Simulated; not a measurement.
Clean, relaxed (001) surface of ZrS₂, space group P-3m1 (No. 164) (top face towards +c; atoms held fixed, by place in the list: 1, 2, 3, 4, 5, 6, 7, 8, 9, 10, 11, 12):

```xyz
24
Lattice="7.2700 0.0000 0.0000 -3.6350 6.2960 0.0000 0.0000 0.0000 25.6442" Properties=species:S:1:pos:R:3 pbc="T T T"
S     1.8175    1.0493    8.5000
S     0.0000    4.1974    8.5000
S     5.4525    1.0493    8.5000
S     3.6350    4.1974    8.5000
Zr    0.0000    0.0000    9.9607
Zr   -1.8175    3.1480    9.9607
Zr    3.6350    0.0000    9.9607
Zr    1.8175    3.1480    9.9607
S     0.0000    2.0987   11.4214
S    -1.8175    5.2467   11.4214
S     3.6350    2.0987   11.4214
S     1.8175    5.2467   11.4214
S     1.8175    1.0493   14.2585
S     0.0000    4.1974   14.2585
S     5.4525    1.0493   14.2585
S     3.6350    4.1974   14.2585
Zr    0.0000    0.0000   15.7208
Zr   -1.8175    3.1480   15.7208
Zr    3.6350    0.0000   15.7208
Zr    1.8175    3.1480   15.7208
S     0.0000    2.0987   17.1878
S    -1.8175    5.2467   17.1878
S     3.6350    2.0987   17.1878
S     1.8175    5.2467   17.1878
```

Level of theory: DFT PBE+D3(BJ), scalar-relativistic, plane waves, PAW. Plane waves to 420 eV, a k mesh through Γ of 6×6×1 on the computed 24-atom cell and Gaussian smearing (0.05 eV); no spin polarisation. A dipole correction removes the field between periodic images along c.

With the adsorbate the run is spin-polarised, so any moments that the slab's own atoms take up count into E_ads.

Ag (atom) is adsorbed on the top face, one adsorbate per 45.8 Å², and relaxed from 2 starting sites (fractions of a and b). E_ads counts from the clean slab and the free adsorbate (spin-polarised where it has unpaired electrons); negative means bound. Heights count from the highest slab atom after relaxation. Δp counts per cell along +c. Bonded neighbours lie within 1.25 times the sum of covalent radii (1.35 for H) and, on that scale, within 12 % of the closest. With the adsorbate the cell is lengthened along c to keep the vacuum.

```csv
start,ends at,E_ads (eV),height (Å),shortest contact,Δp (e·Å)
"top (S) at (0.17, 0.33)","(0.17, 0.33), 1 bonded neighbour (S)",-1.00,2.36,Ag–S 2.38 Å,+0.431
"hollow (S-S-S) at (0.33, 0.67)","(0.33, 0.67), 6 bonded neighbours (S and Zr)",-1.73,0.98,Ag–S 2.45 Å,+0.364
```

Among the sites tried, the lowest end comes from the hollow (S-S-S) at (0.33, 0.67) start; other sites may lie lower.

Each end is the local minimum or symmetric point that its start leads to.

The ends differ in their magnetic moment (0.5, 0.0 μB a cell), so part of the order can come from the spin state that each run reached.

Cost: 3 runs of about 42 core-minutes in all, on Intel Xeon 6975P-C (Granite Rapids) (shared hosts).